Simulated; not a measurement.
Mn on a Ga site in GaN

Theory: DFT r2SCAN, scalar-relativistic, plane waves, PAW. (500 eV cutoff, 2×2×2 k-mesh, shifted by half a step, Gaussian smearing of 0.01 eV, collinear spin)

Host crystal, relaxed:

```
Ga N
1.0
     3.18310    0.00000    0.00000
    -1.59155    2.75664    0.00000
     0.00000    0.00000    5.18358
Ga N
2 2
Direct
  0.66667 0.33333 0.49911
  0.33333 0.66667 0.99911
  0.66667 0.33333 0.87589
  0.33333 0.66667 0.37589
```

Supercell of 36 atoms, rows in host cell vectors: 1 2 1; -2 -1 1; 1 -1 1. Atoms relax at the host's cell from a start displaced at random by 0.06 Å near the defect, so other minima may exist. The cell is small, so energies carry finite-size errors of tenths of an eV. The host's Kohn–Sham gap is 2.35 eV. Atoms are taken from and returned to the elements' standard states. Charged cells are corrected for image charges with the computed static dielectric tensor (mean 9.9) and aligned with the host's potential at far atoms (alignment terms reach 0.12 eV). No band-filling term is added, and the Fermi level counts from the host's valence band top.

With moments and this functional the run may sit in a state above the lowest one.

Defect: Mn on a Ga site set at (0.667, 0.333, 0.499) of the host cell. Before relaxation its nearest neighbours are 4 N at 1.95 Å.

```json
{"charge": "0", "E_f at the valence band top (eV)": "1.34", "over the neutral state (eV)": "0.00", "moment (μB)": "4.00", "largest move (Å)": "0.06", "atoms near the site": "1 N at 1.96 Å, 2 N at 1.98 Å, 1 N at 2.01 Å"}
{"charge": "-1", "E_f at the valence band top (eV)": "2.81", "over the neutral state (eV)": "1.46", "moment (μB)": "5.00", "largest move (Å)": "0.12", "atoms near the site": "1 N at 2.05 Å, 3 N at 2.06 Å"}
```

Among the charges computed the stable one is 0 at the valence band top, changing to -1 at 1.46 eV.

Cost: 3 runs of about 110 core-minutes in all, on Intel Xeon Processor @ 2.50GHz (Skylake/Cascade Lake) (shared hosts).